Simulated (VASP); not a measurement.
Input of a VASP 6.6.1 run:

Contents of INCAR:

```
SYSTEM = CdAs2
  PREC = Accurate
  ENCUT = 520
  EDIFF = 1E-7
  ISMEAR = 0
  SIGMA = 0.02
  LREAL = .False.
  LASPH = .True.
  NELM = 100
  ALGO = Fast
  ISIF = 3
  LWAVE = .False.
  LCHARG = .False.
  MAGMOM = 0 0 0 0 0 0 0 0 0 0 0 0 0 0 0 0 0 0
  LORBIT = 11
  LSORBIT = .True.
  GGA_COMPAT = .False.
  GGA = PS
  IBRION = 2
  NSW = 80
  EDIFFG = -0.002
  KPAR = 8
```

The input KPOINTS:

```
Automatic mesh
0
Gamma
  8 8 8
  0 0 0
```

The input POSCAR:

```
CdAs2                                   
1.0
   -3.9831720072      3.9831720072      2.3360993682
    3.9831720072     -3.9831720072      2.3360993682
    3.9831720072      3.9831720072     -2.3360993682
  Cd              As            
     2     4
Direct
     0.7500000000000000    0.2500000000000000    0.5000000000000000
     0.0000000000000000    0.0000000000000000    1.0000000000000000
     0.3750000000000000    0.5665290104104151    0.6915290104104151
     0.3165290104104151    0.1250000000000000    0.6915290104104151
     0.8750000000000000    0.6834709895895849    0.3084709895895849
     0.4334709895895849    0.6250000000000000    0.3084709895895849
```

Potentials or basis: VASP PAW PBE potentials, release 64 (Cd, As).

Launch:

```sh
$ cat potpaw_PBE.64/Cd/POTCAR potpaw_PBE.64/As/POTCAR > POTCAR
$ mpirun -np 8 vasp_ncl > vasp.out
```

Q: Estimate the net moment.

A: 0.00 μB per cell.

Final structure:
```
Cd As
1.0
    -3.98317    3.98317    2.33610
     3.98317   -3.98317    2.33610
     3.98317    3.98317   -2.33610
Cd As
2 4
Cartesian
  0.0000 3.9832 1.1681
  0.0000 0.0000 0.0000
  3.5174 1.9916 0.5840
  1.9916 3.5174 -0.5840
  0.4658 1.9916 2.9201
  1.9916 0.4658 1.7521
```

Caveat: the relaxation stopped at its first step, so nothing moved.

Time and hardware: the PBEsol cell relaxation with spin-orbit coupling behind this (6 atoms in its input) needed 3.7 min on 8 MPI ranks of AMD EPYC 9R45 (Zen 5). The host was shared with other jobs, which can slow a run.
